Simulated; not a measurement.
A first try at a calculation of the elastic constants of Si, space group Fd-3m, using the program through its Python package.

`run_elastic.py`:
```python
"""Elastic constants of Si."""

import dft as az
import numpy as np

structure = (
    az.Lattice.fcc(5.42712)
    .space_group(227, origin_choice=1)
    .atom("Si", [0.25, 0.25, 0.25])
    .primitive()
)

setup = structure.calculation()
setup = setup.functional("PBEsol")
setup = setup.basis(470)
setup = setup.occupations("fixed")
setup = setup.kpoints(8, 8, 8)
result = setup.elastic("relaxed_ion", amplitude=0.2).run()
elastic = result.elastic

C = np.asarray(elastic.c_gpa)
for i in range(6):
    for j in range(i, 6):
        if abs(C[i, j]) > 0.05:
            print(f"C{i + 1}{j + 1} = {C[i, j]:.1f} GPa")
print("smallest eigenvalue of C:", round(elastic.stability.min_eigenvalue_gpa, 1), "GPa; tensor positive definite:", elastic.stability.min_eigenvalue_gpa > 0)
# averaged moduli need a positive definite tensor
if elastic.stability.min_eigenvalue_gpa > 0:
    m = elastic.moduli
    anisotropy = 5 * m.g_voigt_gpa / m.g_reuss_gpa + m.k_voigt_gpa / m.k_reuss_gpa - 6
    print(f"Voigt K {m.k_voigt_gpa:.1f} G {m.g_voigt_gpa:.1f}; Reuss K {m.k_reuss_gpa:.1f} G {m.g_reuss_gpa:.1f}; universal anisotropy index {anisotropy:.3f}")
```

```console
$ python run_elastic.py
Traceback (most recent call last):
  File "run_elastic.py", line 18, in <module>
    result = setup.elastic("relaxed_ion", amplitude=0.2).run()
  ...
dft.RefusalError: invalid value for `elastic.amplitude`: must be finite and in (0, 0.1); got 0.2
```
(Library frames cut from the traceback.)

Why does it end like this?

The fault: amplitude far too large. The change:

```diff
--- before
+++ after
@@ -17,3 +17,3 @@
 setup = setup.kpoints(8, 8, 8)
-result = setup.elastic("relaxed_ion", amplitude=0.2).run()
+result = setup.elastic("relaxed_ion").run()
 elastic = result.elastic
```

After the fix:

```console
$ python run_elastic.py
C11 = 158.2 GPa
C12 = 64.0 GPa
C13 = 64.0 GPa
C22 = 158.2 GPa
C23 = 64.0 GPa
C33 = 158.2 GPa
C44 = 73.8 GPa
C55 = 73.8 GPa
C66 = 73.8 GPa
smallest eigenvalue of C: 73.8 GPa; tensor positive definite: True
Voigt K 95.4 G 63.1; Reuss K 95.4 G 60.2; universal anisotropy index 0.246
```

What to keep in mind:
- The Fermi level of a run with fixed occupations marks the highest occupied state on its mesh, not mid-gap.
- A positive definite tensor excludes instabilities under uniform strain alone; phonons elsewhere in the zone can still be imaginary.
- Of the deposited cell: the entry's cell lengths or inner coordinates differ somewhat from later room-temperature determinations.
- The constants belong to the cell that was strained; where it wasn't relaxed first it may be under stress.
- The whole script took 24 s on 1 thread of Intel(R) Xeon(R) Processor @ 2.30GHz, with other jobs on the host, peak memory 0.53 GiB.

(A comment or docstring line of the script was reworded after the run, the code is as it ran.)
